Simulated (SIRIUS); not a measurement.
**TlCl under changes of volume**

One of the cells (28.743 Å³/atom); the others are scaled copies at fixed shape and fractional positions:

```
Tl Cl
1.0
     3.85939    0.00000    0.00000
     0.00000    3.85939    0.00000
     0.00000    0.00000    3.85939
Tl Cl
1 1
Direct
  0.00000 0.00000 0.00000
  0.50000 0.50000 0.50000
```

* Program: SIRIUS 7.12.0
* Functional: PBEsol
* Potentials or basis: all-electron FP-LAPW
* Cutoff: 158 eV
* Basis: apw+lo standard
* k mesh: 7 × 7 × 7
* Occupations: fermi-dirac, width 0.05 eV
* Spin: no spin polarisation

| volume (Å³/atom) | energy over the lowest point (meV/atom) | gap on the mesh (eV) |
| --- | --- | --- |
| 26.488 | ? | ? |
| 27.052 | 0.00 | 2.37 |
| 27.615 | 2.16 | 2.39 |
| 28.743 | 11.84 | 2.44 |
| 29.306 | 18.54 | 2.47 |
| 29.870 | 26.86 | 2.49 |

Question: What does the run at 26.488 Å³/atom give?

Answer: Energy over the lowest point 0.15 meV/atom; gap on the mesh 2.34 eV.

Worked out: A Birch-Murnaghan fit of order 3 (a polynomial in V^(-2/3)) to the other rows has its minimum at 26.70 Å³/atom, just outside them, with B0 = V·E''(V) = 28 GPa and B' = 4.5. It gives -0.29 meV/atom at 26.488 Å³/atom, against the run's 0.15. A straight line through the other rows of the gap, of slope 1.24 eV per unit of ln V (its deformation potential), extrapolates to 2.34 eV, against the run's 2.34.

Energies are extrapolated to zero smearing.

Caveats: spin-orbit coupling is left out, which as a rule narrows the gap of such compounds by several tenths of an eV; an odd mesh through Γ misses points on the zone boundary, where band edges often lie.

Cost: 6 timed runs behind this (PBEsol equation of state; inputs of 2 atoms) took 62 to 65 s of wall time each (median 63 s), on one thread of Arm Neoverse V2. The hosts were shared with other jobs, which can slow a run.
